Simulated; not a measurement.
VIr: enthalpy against pressure

VIr, P4/mmm, a = 2.720 Å, c = 3.634 Å. The structure is a COD entry; whether it is the stable form wasn't checked. The program: PBEsol, PAW, 420 eV, Γ-centred 16×16×12 mesh on 2 atoms, Gaussian smearing 0.10 eV; no spin polarisation. Cell and atoms are relaxed at each pressure, and no other structure is tried, so the rows at high pressure may lie past a change of phase. y is the enthalpy over the state at zero pressure; there V0 = 13.445 Å³/atom. The pressures are the targets, met within 0.07 GPa.

```
P (GPa) y (eV/atom)
   -2.0      -0.1684
    0.0       0.0000
    2.0       0.1673
    5.0       0.4161
   10.0       0.8259
   20.0            ?
   40.0       3.1736
```

Task: Fit y = c1 P + c2 P² + c3 P³ to the other rows, say what c1 and c2 mean, and predict the missing value.

Result: Least squares on the rows shown. y = 0.083906 P − 0.00013764 P² + 5.8739×10⁻⁷ P³. Since dH/dP = V, c1 is V0: 0.083906 eV/GPa × 160.2 = 13.442 Å³ against 13.445; c2 = −V0/(2B0) gives B0 = 305 GPa, where a Birch–Murnaghan fit to the volumes of the same runs (not shown) gives 301 GPa. At P = 20.0 the fit asked for gives 1.6278 eV/atom. The run gave 1.6281 eV/atom, so the fit is 0.0003 eV/atom too low, a small miss on the scale of the series.

Spin–orbit coupling is left out, which can shift energies with elements as heavy as these.

Timing: 7 of the runs behind this (inputs of 2 atoms) needed 50 to 84 s of wall time each (median 68 s), on one thread (processor not recorded). Among them: PBEsol cell relaxation, 81 s. Launch command: `dft run input.yaml --threads 1 --pin off --max-ram 1331MiB --backend cpu --events-out ev --progress --plain --runs-dir out`. The program was a development build.
